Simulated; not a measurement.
Spin–orbit splittings in LaS

```xyz
2
Lattice="0.0000 2.9416 2.9416 2.9416 0.0000 2.9416 2.9416 2.9416 0.0000" Properties=species:S:1:pos:R:3 pbc="T T T"
La    0.0000    0.0000    0.0000
S     2.9416    2.9416    2.9416
```

Atoms are numbered in the order listed.

Conventional cell: a = 5.883 Å, b = 5.883 Å, c = 5.883 Å, α = 90.00°, β = 90.00°, γ = 90.00°. La (atom 1) has 6 S at 2.94 Å as nearest neighbours. S (atom 2) has 6 La at 2.94 Å as nearest neighbours.

Structure from Materials Project entry mp-2350 (possibly hypothetical), not relaxed further.

Levels of theory: DFT, PBE, all-electron LAPW, scalar-relativistic; DFT, PBE, all-electron LAPW, Dirac equation with spin-orbit coupling.

Sampling and basis: a Γ-centred 11×11×11 k mesh, Fermi–Dirac smearing of 0.05 eV, basis error target 0.5 meV/atom, no spin polarisation.

Levels between -8 and 1 eV, each run counted from its own valence-band top where it has a gap, else its Fermi level. Scalar levels are listed once for both spins; with the coupling every spinor state is counted. Levels near the edges of the range can cross them.

Q: At Γ (0.000, 0.000, 0.000) the scalar-relativistic levels are -3.26 (×3), 0.22 (×3). What are they with spin–orbit coupling?

A: -3.37 (×2), -3.21 (×4), 0.19 (×4), 0.28 (×2).

Q: At W (0.500, 0.250, 0.750) the scalar-relativistic levels are -4.69, -3.76 (×2), 0.46 (×2). What are they with spin–orbit coupling?

A: -4.69 (×2), -3.88 (×2), -3.66 (×2), 0.46 (×2), 0.47 (×2).

Q: At L (0.500, 0.500, 0.500) the scalar-relativistic levels are -5.71, -4.70 (×2). What are they with spin–orbit coupling?

A: -5.71 (×2), -4.72 (×2), -4.69 (×2).

Cost: of two timed runs behind this (inputs of 2 atoms), the shorter took 13 s of wall time and the longer 2.2 min, on one thread (processor not recorded). The program was a development build.
